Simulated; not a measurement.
Runs of the program on LaCu2. Symmetry: P6/mmm, No. 191, hexagonal system. The conventional cell has a = 4.345 Å, b = 4.345 Å, c = 3.819 Å, α = 90.00°, β = 90.00°, γ = 120.00°. La (site symmetry 6/mmm) has 12 Cu at 3.15 Å as nearest neighbours. Cu (site symmetry -6m2) has 3 Cu at 2.51 Å as nearest neighbours.

```csv
level,gap on the mesh (eV),pressure (GPa),relaxed volume (Å³/atom)
PBEsol+D4,none,0.0,19.37
PBEsol+D3(BJ)-ATM,none,0.0,18.91
PBEsol+D3(BJ),none,0.0,18.70
PBEsol,none,0.0,(a)
```

Alike in all rows: task relaxation of cell and atoms; potentials or basis built-in PAW; no spin polarisation; cell relaxed; k mesh 7 × 7 × 7; cutoff (eV) 420; smearing fermi-dirac 0.05 eV.

**Question.** Fill in the values left out.

**Answer.** (a) 19.89.

Caveats: the plane-wave basis is chosen anew once the cell has moved, so the energies of steps on either side of that aren't comparable; the PAW data sets come from PBE, with cores solved anew for the run's functional, which leaves a small shift of forces and pressure; pairwise dispersion overbinds metals, which lowers pressure and volume (some runs).

A k mesh can miss the band edges, and the runs leave out spin-orbit coupling on La.

A gap of «none» marks a metal or a gap under the smearing width.

Cost: 4 timed runs behind this (inputs of 3 atoms) took 8.4 to 18 s of wall time each, on 2 threads of Arm Neoverse V1. For example: PBEsol+D3(BJ) cell relaxation, 8.4 s; PBEsol cell relaxation, 14 s; PBEsol+D4 cell relaxation, 18 s. Each time covers all that its run computed. The hosts were shared, so the times are rough. The program was a development build.
